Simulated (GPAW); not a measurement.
# Nb3Sn (Pm-3n) in GPAW: notebook

One crystal, Nb3Sn, is run at these levels: PBEsol; tasks: relaxation of cell and atoms.

Program: GPAW 26.7.0. These are calculated values, not measurements. Logs are shortened: lines on timing, memory, paths and dates and some standing lists are left out, and cuts for length are marked. The log counts tension as positive stress, the text compression.

**1. The structure**

The structure is cubic, space group Pm-3n (No. 223). Conventional cell: a = 5.282 Å, b = 5.282 Å, c = 5.282 Å, α = 90.00°, β = 90.00°, γ = 90.00°. Around Sn (site symmetry m-3) lie 12 Nb at 2.95 Å. Nb (site symmetry -4m2) is surrounded by 2 Nb at 2.64 Å and 4 Sn at 2.95 Å.

**2. Relaxation of cell and atoms, PBEsol**

The input, run.py:

```python
from ase import Atoms
from ase.filters import FrechetCellFilter
from ase.io import write
from ase.optimize import BFGS
from gpaw import GPAW, PW, setup_paths

setup_paths.insert(0, '.')

atoms = Atoms(['Sn', 'Sn', 'Nb', 'Nb', 'Nb', 'Nb', 'Nb', 'Nb'],
              cell=[[5.2821, 0.0, 0.0],
                    [0.0, 5.2821, 0.0],
                    [0.0, 0.0, 5.2821]],
              scaled_positions=[[0.5, 0.5, 0.5],
                                [0.0, 0.0, 0.0],
                                [0.0, 0.5, 0.25],
                                [0.0, 0.5, 0.75],
                                [0.5, 0.25, 0.0],
                                [0.75, 0.0, 0.5],
                                [0.5, 0.75, 0.0],
                                [0.25, 0.0, 0.5]],
              pbc=True)

calc = GPAW(mode=PW(600),
            xc='PBEsol',
            kpts={'size': (4, 4, 4), 'gamma': True},
            occupations={'name': 'fermi-dirac', 'width': 0.05},
            nbands=88,
            convergence={'density': 1e-05, 'forces': 0.0001},
            maxiter=150,
            txt='gpaw.txt')
atoms.calc = calc
opt = BFGS(FrechetCellFilter(atoms), trajectory='relax.traj', logfile='-')
done = opt.run(fmax=0.02, steps=60)
calc.write('gs.gpw')
write('result.traj', atoms)
print('Converged:', done)
print('Cell:', atoms.cell.cellpar().round(4))
print('Volume:', round(atoms.get_volume(), 4))
print(atoms.get_scaled_positions().round(5))
```

Potentials or basis: PAW data sets generated in the run's folder for this functional, pw.

Command:

```
$ gpaw-setup -f PBEsol Nb Sn
$ OMP_NUM_THREADS=1 python run.py
```

gpaw.txt:

```text
__  _  _
 | _ |_)|_||  |
 |__||  | ||/\| - 26.7.0

Input parameters:
  mode=PW(ecut=600.0),
  convergence={'density': 1e-05, 'forces': 0.0001},
  kpts=MonkhorstPack(size=(4, 4, 4), gamma=True),
  maxiter=150,
  nbands=88,
  occupations=Occupations(name='fermi-dirac', width=0.05),
  xc=XC(name='PBEsol')

Diagonalizing LCAO Hamiltonian
Converting LCAO to pw mode
    .------------.
   /|            |
  / |            |
 *Nb|            |
 |  |            |
 |  |    Sn      |
 |NbNb-----Nb----.
 | /      Nb    /
 |/     Nb     /
 Sn-----------*

Atoms  # Å, Bohr magnetons
|   | symbol |        x |        y |        z |    initial magnetic moments |
|---|--------|----------|----------|----------|-----------------------------|
| 0 |     Sn | 2.641050 | 2.641050 | 2.641050 | ( 0.0000,  0.0000,  0.0000) |
| 1 |     Sn | 0.000000 | 0.000000 | 0.000000 | ( 0.0000,  0.0000,  0.0000) |
| 2 |     Nb | 0.000000 | 2.641050 | 1.320525 | ( 0.0000,  0.0000,  0.0000) |
| 3 |     Nb | 0.000000 | 2.641050 | 3.961575 | ( 0.0000,  0.0000,  0.0000) |
| 4 |     Nb | 2.641050 | 1.320525 | 0.000000 | ( 0.0000,  0.0000,  0.0000) |
| 5 |     Nb | 3.961575 | 0.000000 | 2.641050 | ( 0.0000,  0.0000,  0.0000) |
| 6 |     Nb | 2.641050 | 3.961575 | 0.000000 | ( 0.0000,  0.0000,  0.0000) |
| 7 |     Nb | 1.320525 | 0.000000 | 2.641050 | ( 0.0000,  0.0000,  0.0000) |

Unit cell  # Å
| periodic |        x |        y |        z |  lengths |    angles |
|----------|----------|----------|----------|----------|-----------|
|      yes | 5.282100 | 0.000000 | 0.000000 | 5.282100 | 90.000000 |
|      yes | 0.000000 | 5.282100 | 0.000000 | 5.282100 | 90.000000 |
|      yes | 0.000000 | 0.000000 | 5.282100 | 5.282100 | 90.000000 |

Number of symmetries: 24
Symmetry operations  # r_c * U_cc + t_c -> r_c
|    | kind |            matrix            |
|----|------|------------------------------|
|  0 |  E   |  1, 0, 0,  0, 1, 0,  0, 0, 1 |
|  1 |  σ   |  1, 0, 0,  0, 1, 0,  0, 0,-1 |
|  2 |  σ   |  1, 0, 0,  0,-1, 0,  0, 0, 1 |
|  3 |  C2  |  1, 0, 0,  0,-1, 0,  0, 0,-1 |
|  4 |  C3  |  0, 1, 0,  0, 0, 1,  1, 0, 0 |
|  5 |  S6  |  0, 1, 0,  0, 0, 1, -1, 0, 0 |
|  6 |  S6  |  0, 1, 0,  0, 0,-1,  1, 0, 0 |
|  7 |  C3  |  0, 1, 0,  0, 0,-1, -1, 0, 0 |
|  8 |  C3  |  0, 0, 1,  1, 0, 0,  0, 1, 0 |
|  9 |  S6  |  0, 0, 1,  1, 0, 0,  0,-1, 0 |
| 10 |  S6  |  0, 0, 1, -1, 0, 0,  0, 1, 0 |
| 11 |  C3  |  0, 0, 1, -1, 0, 0,  0,-1, 0 |
| 12 |  S6  |  0, 0,-1,  1, 0, 0,  0, 1, 0 |
| 13 |  C3  |  0, 0,-1,  1, 0, 0,  0,-1, 0 |
| 14 |  C3  |  0, 0,-1, -1, 0, 0,  0, 1, 0 |
| 15 |  S6  |  0, 0,-1, -1, 0, 0,  0,-1, 0 |
| 16 |  S6  |  0,-1, 0,  0, 0, 1,  1, 0, 0 |
| 17 |  C3  |  0,-1, 0,  0, 0, 1, -1, 0, 0 |
| 18 |  C3  |  0,-1, 0,  0, 0,-1,  1, 0, 0 |
| 19 |  S6  |  0,-1, 0,  0, 0,-1, -1, 0, 0 |
| 20 |  σ   | -1, 0, 0,  0, 1, 0,  0, 0, 1 |
| 21 |  C2  | -1, 0, 0,  0, 1, 0,  0, 0,-1 |
[... 205 lines left out ...]
Forces  # eV/Ang
|        x |        y |        z |
|----------|----------|----------|
|  0.00000 |  0.00000 |  0.00000 |  # Sn   0
|  0.00000 |  0.00000 |  0.00000 |  # Sn   1
| -0.00000 |  0.00000 |  0.00000 |  # Nb   2
|  0.00000 |  0.00000 | -0.00000 |  # Nb   3
|  0.00000 |  0.00000 |  0.00000 |  # Nb   4
| -0.00000 | -0.00000 |  0.00000 |  # Nb   5
|  0.00000 | -0.00000 |  0.00000 |  # Nb   6
|  0.00000 |  0.00000 |  0.00000 |  # Nb   7

Interpolating wave functions to new cell
    .------------.
   /|            |
  / |            |
 * Nb            |
 |  |            |
 |  |    Sn      |
 | NNb-----Nb----.
 | /      Nb    /
 |/     Nb     /
 Sn-----------*

Atoms  # Å, Bohr magnetons
|   | symbol |         x |         y |        z |    initial magnetic moments |
|---|--------|-----------|-----------|----------|-----------------------------|
| 0 |     Sn |  2.639225 |  2.639225 | 2.639225 | ( 0.0000,  0.0000,  0.0000) |
| 1 |     Sn |  0.000000 |  0.000000 | 0.000000 | ( 0.0000,  0.0000,  0.0000) |
| 2 |     Nb | -0.000000 |  2.639225 | 1.319613 | ( 0.0000,  0.0000,  0.0000) |
| 3 |     Nb |  0.000000 |  2.639225 | 3.958838 | ( 0.0000,  0.0000,  0.0000) |
| 4 |     Nb |  2.639225 |  1.319613 | 0.000000 | ( 0.0000,  0.0000,  0.0000) |
| 5 |     Nb |  3.958838 | -0.000000 | 2.639225 | ( 0.0000,  0.0000,  0.0000) |
| 6 |     Nb |  2.639225 |  3.958838 | 0.000000 | ( 0.0000,  0.0000,  0.0000) |
| 7 |     Nb |  1.319613 |  0.000000 | 2.639225 | ( 0.0000,  0.0000,  0.0000) |

Unit cell  # Å
| periodic |        x |        y |        z |  lengths |    angles |
|----------|----------|----------|----------|----------|-----------|
|      yes | 5.278451 | 0.000000 | 0.000000 | 5.278451 | 90.000000 |
|      yes | 0.000000 | 5.278451 | 0.000000 | 5.278451 | 90.000000 |
|      yes | 0.000000 | 0.000000 | 5.278451 | 5.278451 | 90.000000 |

Number of symmetries: 24
Symmetry operations  # r_c * U_cc + t_c -> r_c
|    | kind |            matrix            |
|----|------|------------------------------|
|  0 |  E   |  1, 0, 0,  0, 1, 0,  0, 0, 1 |
|  1 |  σ   |  1, 0, 0,  0, 1, 0,  0, 0,-1 |
|  2 |  σ   |  1, 0, 0,  0,-1, 0,  0, 0, 1 |
|  3 |  C2  |  1, 0, 0,  0,-1, 0,  0, 0,-1 |
|  4 |  C3  |  0, 1, 0,  0, 0, 1,  1, 0, 0 |
|  5 |  S6  |  0, 1, 0,  0, 0, 1, -1, 0, 0 |
|  6 |  S6  |  0, 1, 0,  0, 0,-1,  1, 0, 0 |
|  7 |  C3  |  0, 1, 0,  0, 0,-1, -1, 0, 0 |
|  8 |  C3  |  0, 0, 1,  1, 0, 0,  0, 1, 0 |
|  9 |  S6  |  0, 0, 1,  1, 0, 0,  0,-1, 0 |
| 10 |  S6  |  0, 0, 1, -1, 0, 0,  0, 1, 0 |
| 11 |  C3  |  0, 0, 1, -1, 0, 0,  0,-1, 0 |
| 12 |  S6  |  0, 0,-1,  1, 0, 0,  0, 1, 0 |
| 13 |  C3  |  0, 0,-1,  1, 0, 0,  0,-1, 0 |
| 14 |  C3  |  0, 0,-1, -1, 0, 0,  0, 1, 0 |
| 15 |  S6  |  0, 0,-1, -1, 0, 0,  0,-1, 0 |
| 16 |  S6  |  0,-1, 0,  0, 0, 1,  1, 0, 0 |
| 17 |  C3  |  0,-1, 0,  0, 0, 1, -1, 0, 0 |
| 18 |  C3  |  0,-1, 0,  0, 0,-1,  1, 0, 0 |
| 19 |  S6  |  0,-1, 0,  0, 0,-1, -1, 0, 0 |
| 20 |  σ   | -1, 0, 0,  0, 1, 0,  0, 0, 1 |
| 21 |  C2  | -1, 0, 0,  0, 1, 0,  0, 0,-1 |
[... 201 lines left out ...]
Forces  # eV/Ang
|        x |        y |        z |
|----------|----------|----------|
|  0.00000 |  0.00000 |  0.00000 |  # Sn   0
|  0.00000 |  0.00000 |  0.00000 |  # Sn   1
|  0.00000 |  0.00000 | -0.00005 |  # Nb   2
|  0.00000 |  0.00000 |  0.00005 |  # Nb   3
|  0.00000 | -0.00005 |  0.00000 |  # Nb   4
|  0.00005 |  0.00000 |  0.00000 |  # Nb   5
|  0.00000 |  0.00005 |  0.00000 |  # Nb   6
| -0.00005 |  0.00000 |  0.00000 |  # Nb   7

Interpolating wave functions to new cell

         Nb
               Sn

         NNb    Nb
                Nb
              Nb
       Sn

Atoms  # Å, Bohr magnetons
|   | symbol |        x |         y |         z |    initial magnetic moments |
|---|--------|----------|-----------|-----------|-----------------------------|
| 0 |     Sn | 2.623146 |  2.623146 |  2.623146 | ( 0.0000,  0.0000,  0.0000) |
| 1 |     Sn | 0.000000 | -0.000000 |  0.000000 | ( 0.0000,  0.0000,  0.0000) |
| 2 |     Nb | 0.000000 |  2.623146 |  1.311565 | ( 0.0000,  0.0000,  0.0000) |
| 3 |     Nb | 0.000000 |  2.623146 |  3.934726 | ( 0.0000,  0.0000,  0.0000) |
| 4 |     Nb | 2.623146 |  1.311565 |  0.000000 | ( 0.0000,  0.0000,  0.0000) |
| 5 |     Nb | 3.934726 | -0.000000 |  2.623146 | ( 0.0000,  0.0000,  0.0000) |
| 6 |     Nb | 2.623146 |  3.934726 | -0.000000 | ( 0.0000,  0.0000,  0.0000) |
| 7 |     Nb | 1.311565 |  0.000000 |  2.623146 | ( 0.0000,  0.0000,  0.0000) |

Unit cell  # Å
| periodic |         x |        y |        z |  lengths |    angles |
|----------|-----------|----------|----------|----------|-----------|
|      yes |  5.246292 | 0.000000 | 0.000000 | 5.246292 | 90.000000 |
|      yes | -0.000000 | 5.246292 | 0.000000 | 5.246292 | 90.000000 |
|      yes |  0.000000 | 0.000000 | 5.246292 | 5.246292 | 90.000000 |

Number of symmetries: 24
Symmetry operations  # r_c * U_cc + t_c -> r_c
|    | kind |            matrix            |
|----|------|------------------------------|
|  0 |  E   |  1, 0, 0,  0, 1, 0,  0, 0, 1 |
|  1 |  σ   |  1, 0, 0,  0, 1, 0,  0, 0,-1 |
|  2 |  σ   |  1, 0, 0,  0,-1, 0,  0, 0, 1 |
|  3 |  C2  |  1, 0, 0,  0,-1, 0,  0, 0,-1 |
|  4 |  C3  |  0, 1, 0,  0, 0, 1,  1, 0, 0 |
|  5 |  S6  |  0, 1, 0,  0, 0, 1, -1, 0, 0 |
|  6 |  S6  |  0, 1, 0,  0, 0,-1,  1, 0, 0 |
|  7 |  C3  |  0, 1, 0,  0, 0,-1, -1, 0, 0 |
|  8 |  C3  |  0, 0, 1,  1, 0, 0,  0, 1, 0 |
|  9 |  S6  |  0, 0, 1,  1, 0, 0,  0,-1, 0 |
| 10 |  S6  |  0, 0, 1, -1, 0, 0,  0, 1, 0 |
| 11 |  C3  |  0, 0, 1, -1, 0, 0,  0,-1, 0 |
| 12 |  S6  |  0, 0,-1,  1, 0, 0,  0, 1, 0 |
| 13 |  C3  |  0, 0,-1,  1, 0, 0,  0,-1, 0 |
| 14 |  C3  |  0, 0,-1, -1, 0, 0,  0, 1, 0 |
| 15 |  S6  |  0, 0,-1, -1, 0, 0,  0,-1, 0 |
| 16 |  S6  |  0,-1, 0,  0, 0, 1,  1, 0, 0 |
| 17 |  C3  |  0,-1, 0,  0, 0, 1, -1, 0, 0 |
| 18 |  C3  |  0,-1, 0,  0, 0,-1,  1, 0, 0 |
| 19 |  S6  |  0,-1, 0,  0, 0,-1, -1, 0, 0 |
| 20 |  σ   | -1, 0, 0,  0, 1, 0,  0, 0, 1 |
| 21 |  C2  | -1, 0, 0,  0, 1, 0,  0, 0,-1 |
[... 129 lines left out ...]
convergence criteria:
- Maximum integral of absolute [dens]ity change: 1e-05 electrons / valence electron
- Maximum change in the atomic [forces] across last 2 cycles: 0.0001 eV/Ang OR
Maximum error relative to the maximum force is below inf
- Maximum [total energy] change in last 3 cyles: 0.0005 eV / valence electron
- Maximum integral of absolute [eigenst]ate change: 4e-08 eV^2 / valence electron
maximum number of iterations: 150

SCF iterations
|iter     | |      energy | eigst |  dens |force |
|---------|-|-------------|-------|-------|------|
|iter:   1| |  -77.337452 | -1.34 |       |      |
|iter:   2| |  -77.324512 | -3.17 | -2.04 |      |
|iter:   3| |  -77.267500 | -2.88 | -2.08 |      |
|iter:   4| |  -77.268653 | -4.17 | -2.97 |      |
|iter:   5| |  -77.269320c| -5.01 | -3.39 |      |
|iter:   6| |  -77.269324c| -6.40 | -4.24 |      |
|iter:   7| |  -77.269323c| -7.51c| -4.67 |      |
|iter:   8| |  -77.269323c| -7.51c| -4.91 |      |
|iter:   9| |  -77.269324c| -7.83c| -5.27c|      |
|iter:  10| |  -77.269324c| -8.24c| -6.02c|-4.37c|

Converged in 10 steps
Energy contributions relative to reference atoms: (reference = -958963.478680)

Energy contributions:
  Kinetic:           8.393784
  Coulomb:         -29.212014
  Zero:             -0.461098
  External:          0.000000
  Xc:              -55.942117
  Entropy:          -0.095756
  Spinorbit:         0.000000
  ----------------------------
  Free energy:     -77.317202
  Extrapolated:    -77.269324

dipole moment: (-56.125509, -56.125509, -56.125509)  # |e|*Ang
[... 7 lines left out ...]
|         46 |         9.512 |     2.000 |
|         47 |         9.512 |     2.000 |
|         48 |         9.950 |     2.000 |
|         49 |        10.821 |     2.000 |
|         50 |        10.821 |     2.000 |
|         51 |        10.821 |     2.000 |
[... 8 lines left out ...]
|         60 |        15.128 |     0.000 |
|         61 |        15.128 |     0.000 |
|        ... |               |           |
|         87 |        24.412 |     0.000 |

No gap
No difference between direct/indirect transitions

Stress tensor  # eV/Ang^3
|         x |         y |         z |
|-----------|-----------|-----------|
| -0.000426 |  0.000000 |  0.000000 |
|  0.000000 | -0.000426 |  0.000000 |
|  0.000000 |  0.000000 | -0.000426 |

Forces  # eV/Ang
|        x |        y |        z |
|----------|----------|----------|
| -0.00000 | -0.00000 |  0.00000 |  # Sn   0
|  0.00000 |  0.00000 |  0.00000 |  # Sn   1
| -0.00000 |  0.00000 | -0.00003 |  # Nb   2
|  0.00000 |  0.00000 |  0.00003 |  # Nb   3
|  0.00000 | -0.00003 |  0.00000 |  # Nb   4
|  0.00003 |  0.00000 |  0.00000 |  # Nb   5
|  0.00000 |  0.00003 |  0.00000 |  # Nb   6
| -0.00003 |  0.00000 |  0.00000 |  # Nb   7

# Writing to gs.gpw (mode='')
```

Run time: 4 min. Hardware: 1 thread of Intel Xeon Platinum 8259CL at 2.50GHz (Skylake/Cascade Lake), shared host; peak memory 0.38 GiB.

What came out:

```yaml
Free_energy: -77.3172 eV
Relaxed_volume: 18.05 Å³/atom
Relaxed_cell: a = 5.246 Å, b = 5.246 Å, c = 5.246 Å, α = 90.00°, β = 90.00°, γ = 90.00°
Space_group_after_relaxing_to_0.05_Å: Pm-3n (No. 223)
Energy_gained_by_relaxing: 4.0 meV/atom
Ionic_steps: 3
Pressure_after_relaxing: 0.1 GPa
Band_gap_on_the_k_mesh: none (metal or under the smearing width)
```

Step by step:
```
step  energy change (eV)  largest force (eV/Å)  pressure (GPa)  volume (Å³)
   1              0.0000                0.0000           -3.37       147.37
   2             -0.0062                0.0001           -3.03       147.07
   3             -0.0321                0.0000            0.07       144.40
```

Final structure:
```cif
data_structure
_symmetry_space_group_name_H-M 'P 1'
_symmetry_Int_Tables_number 1
_cell_length_a 5.2463
_cell_length_b 5.2463
_cell_length_c 5.2463
_cell_angle_alpha 90.000
_cell_angle_beta 90.000
_cell_angle_gamma 90.000
_cell_volume 144.40
loop_
_atom_site_label
_atom_site_type_symbol
_atom_site_fract_x
_atom_site_fract_y
_atom_site_fract_z
_atom_site_occupancy
Sn1 Sn 0.50000 0.50000 0.50000 1
Sn2 Sn 0.00000 0.00000 0.00000 1
Nb1 Nb 0.00000 0.50000 0.25000 1
Nb2 Nb 0.00000 0.50000 0.75000 1
Nb3 Nb 0.50000 0.25000 0.00000 1
Nb4 Nb 0.75000 0.00000 0.50000 1
Nb5 Nb 0.50000 0.75000 0.00000 1
Nb6 Nb 0.25000 0.00000 0.50000 1
```

Levels at points of the mesh, in eV from the Fermi level:
| k point | band 50 | band 51 | band 52 | band 53 | band 54 | band 55 | band 56 | band 57 | band 58 | band 59 |
| --- | --- | --- | --- | --- | --- | --- | --- | --- | --- | --- |
| (0.00, 0.00, 0.00) | -0.58 | -0.58 | -0.58 | -0.09 | -0.09 | 2.41 | 2.41 | 2.41 | 2.57 | 3.56 |
| (0.50, 0.00, 0.00) | -1.08 | -0.89 | -0.89 | -0.39 | -0.39 | 1.53 | 1.53 | 2.20 | 2.20 | 2.75 |
| (0.50, 0.50, 0.00) | 0.07 | 0.12 | 0.12 | 0.18 | 0.57 | 0.62 | 0.62 | 0.75 | 0.86 | 1.17 |
| (0.50, 0.50, 0.50) | -0.02 | -0.02 | -0.02 | 0.10 | 0.10 | 0.10 | 0.10 | 0.10 | 0.10 | 2.54 |

Caveat: the real-space grid changes only in steps as the cell moves.

**3. Relaxation of cell and atoms, PBEsol, target pressure 2 GPa, at which the enthalpy is minimised**

run.py: that of step 2 with these lines changed.

```diff
@@ -4,2 +4,3 @@
 from ase.optimize import BFGS
+from ase.units import GPa
 from gpaw import GPAW, PW, setup_paths
@@ -31,3 +32,3 @@
 atoms.calc = calc
-opt = BFGS(FrechetCellFilter(atoms), trajectory='relax.traj', logfile='-')
+opt = BFGS(FrechetCellFilter(atoms, scalar_pressure=2 * GPa), trajectory='relax.traj', logfile='-')
 done = opt.run(fmax=0.02, steps=60)
```

Potentials or basis: PAW data sets generated in the run's folder for this functional, pw.

Command:

```
$ gpaw-setup -f PBEsol Nb Sn
$ OMP_NUM_THREADS=1 python run.py
```

Wall time 4.3 min (1 thread of Intel Xeon Platinum 8259CL at 2.50GHz (Skylake/Cascade Lake), shared host); peak memory 0.4 GiB.

Results (log left out):

```yaml
Free_energy: -77.3050 eV
Relaxed_volume: 17.84 Å³/atom
Relaxed_cell: a = 5.226 Å, b = 5.226 Å, c = 5.226 Å, α = 90.00°, β = 90.00°, γ = 90.00°
Space_group_after_relaxing_to_0.05_Å: Pm-3n (No. 223)
Energy_change_on_relaxing_the_enthalpy_is_what_falls: -2.6 meV/atom
Ionic_steps: 3
Pressure_after_relaxing: 2.2 GPa
Band_gap_on_the_k_mesh: none (metal or under the smearing width)
```

The path:
```
step  energy change (eV)  largest force (eV/Å)  pressure (GPa)  volume (Å³)
   1              0.0000                0.0000           -3.37       147.37
   2             -0.0095                0.0000           -2.83       146.89
   3             -0.0209                0.0000            2.18       142.71
```

Final structure:
```xyz
8
Lattice="5.2258 0.0000 0.0000 0.0000 5.2258 0.0000 0.0000 0.0000 5.2258" Properties=species:S:1:pos:R:3 pbc="T T T"
Sn    2.6129    2.6129    2.6129
Sn    0.0000    0.0000    0.0000
Nb    0.0000    2.6129    1.3065
Nb    0.0000    2.6129    3.9194
Nb    2.6129    1.3065    0.0000
Nb    3.9194    0.0000    2.6129
Nb    2.6129    3.9194    0.0000
Nb    1.3065    0.0000    2.6129
```

Levels at points of the mesh, in eV from the Fermi level:
| k point | band 52 | band 53 | band 54 | band 55 | band 56 | band 57 |
| --- | --- | --- | --- | --- | --- | --- |
| (0.00, 0.00, 0.00) | -0.59 | -0.09 | -0.09 | 2.44 | 2.44 | 2.44 |
| (0.50, 0.00, 0.00) | -0.91 | -0.38 | -0.38 | 1.56 | 1.56 | 2.23 |
| (0.50, 0.50, 0.00) | 0.11 | 0.20 | 0.57 | 0.63 | 0.63 | 0.76 |
| (0.50, 0.50, 0.50) | -0.03 | 0.11 | 0.11 | 0.11 | 0.11 | 0.11 |

Caveat: the real-space grid changes only in steps as the cell moves.
